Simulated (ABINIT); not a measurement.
Write the native input for ABINIT 10.8.3 (patched build) that does the following.

* Task: band structure
* Functional: SCAN
* Potentials or basis: JTH PAW PBE v2.0
* Cutoff: 762 eV
* k mesh: 10 × 10 × 10
* Occupations: fermi-dirac, width 0.05 eV
* Spin: no spin polarisation
* Fine-grid cutoff: 1360.57 eV

The system is LiO.

```xyz
2
Lattice="2.5381 0.0000 0.0000 0.0000 2.5381 0.0000 0.0000 0.0000 2.5381" Properties=species:S:1:pos:R:3 pbc="T T T"
O     0.0000    0.0000    0.0000
Li    1.2691    1.2691    1.2691
```

The cell comes from a database or a generator and needn't be the stable form of this composition.

One way to write it, as run:

run.abi

```
# Datasets: ground state, then fixed potential
ndtset 2

# Pseudopotentials
pp_dirpath "./"
pseudos "O.GGA_PBE-JTH.xml, Li.GGA_PBE-JTH.xml"

# Structure
acell 3*1.0 Angstrom
rprim
     2.5381210000     0.0000000000     0.0000000000
     0.0000000000     2.5381210000     0.0000000000
     0.0000000000     0.0000000000     2.5381210000
ntypat 2
znucl 8 3
natom 2
typat 1 2
xred
     0.0000000000     0.0000000000     0.0000000000
     0.5000000000     0.5000000000     0.5000000000

# Plane-wave basis
ecut 761.918815 eV
pawecutdg 50.0

# Exchange and correlation
ixc -263267
usekden 1
pawxcdev 0

# Bands and occupations
occopt 3
tsmear 0.00183747

# SCF cycle
nstep 100

# Output
iomode 3
prtwf 0
prteig 0
prtebands 0
prtden1 1
prtkden1 1

# Dataset 1
kptopt1 1
ngkpt1 10 10 10
nshiftk1 1
shiftk1 0.0 0.0 0.0
nband1 9
tolvrs1 1.0e-7

# Dataset 2: bands along G-X-M-G-R-X
iscf2 -2
getden2 1
getkden2 1
nband2 15
nbdbuf2 4
tolwfr2 1.0e-11
kptopt2 -5
ndivsm2 8
prteig2 1
kptbounds2
     0.0000000000     0.0000000000     0.0000000000
     0.0000000000     0.5000000000     0.0000000000
     0.5000000000     0.5000000000     0.0000000000
     0.0000000000     0.0000000000     0.0000000000
     0.5000000000     0.5000000000     0.5000000000
     0.0000000000     0.5000000000     0.0000000000
```

Potentials or basis: JTH PAW PBE v2.0.

The run is started by

```console
$ abinit run.abi > log 2>&1
```

Results of the run:

- Pressure: -8.7 GPa
- Band gap on the k mesh: none (metal or under the smearing width)
- Valence electrons inside the program's atomic spheres: O 4.43; Li 2.08

Caveat: the PAW data sets were made with another functional, which shifts forces and pressure a little; an odd number of electrons without spin polarisation forces a metal; a magnetic or distorted state may lie lower.

Run time: 29 s on 1 thread of Intel(R) Xeon(R) 6975P-C (Granite Rapids), on a shared host, peak memory 0.11 GiB.
